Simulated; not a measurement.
What DFT gives for Cs$_{2}$NaYF$_{6}$

```
F Y Cs Na
1.0
     0.00000    4.58643    4.58643
     4.58643    0.00000    4.58643
     4.58643    4.58643    0.00000
F Y Cs Na
6 1 2 1
Direct
  0.75000 0.25000 0.25000
  0.25000 0.75000 0.25000
  0.25000 0.75000 0.75000
  0.75000 0.25000 0.75000
  0.25000 0.25000 0.75000
  0.75000 0.75000 0.25000
  0.00000 0.00000 0.00000
  0.25000 0.25000 0.25000
  0.75000 0.75000 0.75000
  0.50000 0.50000 0.50000
```

Single point with r2SCAN, no spin polarisation. Cutoff 500 eV, PAW datasets, 5×5×5 Γ-centred k mesh, fermi-dirac filling (width 0.1 eV).

**Question.** Describe some of the short contacts.

**Answer.** F–Y at 2.29 Å: least valence density 0.36 e/Å³ and ELF 0.11 there. F–Na at 2.29 Å: least valence density 0.13 e/Å³ and ELF 0.02 there, a closed-shell (ionic or weak) contact. Cs–F at 3.24 Å: least valence density 0.06 e/Å³ and ELF 0.03 there, a closed-shell (ionic or weak) contact. Both are smooth PAW fields, read partly inside the augmentation spheres.

**Question.** Which atom feels the largest force, and which way?

**Answer.** The largest is on F1 (and as large on other atoms): 1.29 eV/Å, components (-1.29, 0.00, 0.00). It makes 0° with the line to a nearest neighbour, Y7 at 2.29 Å, pointing towards it.

**Question.** Which element gives electrons and which takes them?

**Answer.** Bader charges in e: Cs +0.91, Na +0.91, Y +2.37, F -0.85. In the mean Y gives up most and F takes most.

**Question.** Is there a gap, and of what kind?

**Answer.** The gap is 7.65 eV, direct at the points sampled.

Origin: a database entry at a rescaled volume.

Run time: the run behind this (10 atoms in its input) took 85 s (wall time) on one thread (processor not recorded). The program was a development build.
